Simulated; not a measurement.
# BaZrN₂: ab initio molecular dynamics

Computed with DFT PBE, scalar-relativistic, plane waves, PAW. Settings: plane waves to 420 eV, k-mesh 2×2×2 (shifted by 0.5, 0.5, 0.5 steps), Fermi–Dirac smearing 0.039 eV. The mesh is coarse. Spin–orbit coupling is left out, which matters for the heavy elements here. No spin polarisation.

16 atoms, starting at 1.01 times the perfect crystal's volume (space group P4/nmm, the cell as given, not relaxed at this level); Langevin thermostat at 450 K (friction 0.02 fs⁻¹), fixed cell; 40 steps of 4 fs. The run is short and not equilibrated. The time step is on the long side.

First frame:

```xyz
16
Lattice="4.1943 -4.1943 0.0000 4.1943 4.1943 0.0000 0.0000 0.0000 8.4618" Properties=species:S:1:pos:R:3 pbc="T T T"
Ba    4.1943   -2.0971    1.2944
Ba    4.1943    2.0971    1.2944
Ba    2.0971    0.0000    7.1675
Ba    6.2914    0.0000    7.1675
Zr    2.0971    0.0000    3.4938
Zr    6.2914    0.0000    3.4938
Zr    4.1943   -2.0971    4.9680
Zr    4.1943    2.0971    4.9680
N     4.1943   -2.0971    6.9667
N     4.1943    2.0971    6.9667
N     2.0971    0.0000    1.4951
N     6.2914    0.0000    1.4951
N     0.0000    0.0000    4.2309
N     4.1943    0.0000    4.2309
N     2.0971    2.0971    4.2309
N     2.0971   -2.0971    4.2309
```

| Item | Value |
| --- | --- |
| Mean temperature over the second half | 394 K |
| Mean pressure over the second half (kinetic part included) | -0.3 GPa |
| Mean potential energy above the perfect crystal (as given, at volume ratio 1; besides heat the difference comes from the crystal's own forces of up to 0.33 eV/Å; its own run had another smearing, without effect beside its gap) | 55 meV/atom |
| Mean-square drift of Ba from first to last step (mean shift of all atoms removed) | 0.04 Å² |
| Mean-square drift of N from first to last step (mean shift of all atoms removed) | 0.03 Å² |
| Mean-square drift of Zr from first to last step (mean shift of all atoms removed) | 0.00 Å² |

Pair distribution functions g(r), second half of the run, up to half the cell's height:

| r (Å) | Ba-N | N-N | N-Zr |
| --- | --- | --- | --- |
| 1.85 | 0.0 | 0.0 | 0.0 |
| 1.95 | 0.0 | 0.0 | 3.7 |
| 2.05 | 0.0 | 0.0 | 4.2 |
| 2.15 | 0.0 | 0.0 | 8.5 |
| 2.25 | 0.0 | 0.0 | 11.1 |
| 2.35 | 0.0 | 0.0 | 3.8 |
| 2.45 | 0.0 | 0.0 | 0.0 |
| 2.55 | 1.0 | 0.0 | 0.0 |
| 2.65 | 1.2 | 0.0 | 0.0 |
| 2.75 | 2.1 | 0.0 | 0.0 |
| 2.85 | 3.4 | 1.1 | 0.0 |

Along the run (potential energy from its first value; pressure with the kinetic part):

```
t (fs) T (K)  ΔE_pot (meV/atom) P (GPa)
   0.0    422                0.0     -0.9
   4.0    415                3.7     -0.6
   8.0    421               11.2     -0.4
  12.0    362               18.4     -0.4
  16.0    346               23.1     -0.6
  20.0    363               25.8     -0.8
  24.0    339               27.8     -1.1
  28.0    235               30.0     -1.4
  32.0    220               31.5     -1.3
  36.0    238               32.2     -1.0
  40.0    259               31.9     -0.8
  44.0    329               32.9     -0.4
  48.0    317               36.5      0.0
  52.0    329               41.3      0.4
  56.0    317               42.8      0.5
  60.0    406               38.1      0.3
  64.0    494               31.8     -0.3
  68.0    535               29.8     -0.8
  72.0    477               32.1     -1.3
  76.0    379               36.6     -1.7
  80.0    340               40.8     -1.7
  84.0    370               43.5     -1.4
  88.0    322               47.2     -1.0
  92.0    326               51.2     -0.6
  96.0    288               52.2     -0.4
 100.0    336               51.0     -0.4
 104.0    382               50.5     -0.5
 108.0    385               49.8     -0.6
 112.0    400               50.6     -0.8
 116.0    328               55.5     -0.9
 120.0    288               61.3     -0.7
 124.0    264               64.8     -0.5
 128.0    276               65.4     -0.2
 132.0    338               62.0      0.0
 136.0    504               55.7      0.4
 140.0    525               52.0      0.6
 144.0    524               52.5      0.7
 148.0    513               56.6      0.8
 152.0    533               58.9      0.7
 156.0    522               58.1      0.4
 160.0    509               57.1     -0.1
```

Wall-clock times with 16 atoms in the input: PBE single point, 5.9 s; PBE dynamics run, 3.4 min. They ran on 4 threads (processor not recorded). Launch command: `dft run input.yaml --threads 4 --pin off --max-ram 5120MiB --backend cpu --events-out ev --progress --plain --runs-dir out`. Each time covers all that its run computed. The program was a development build.
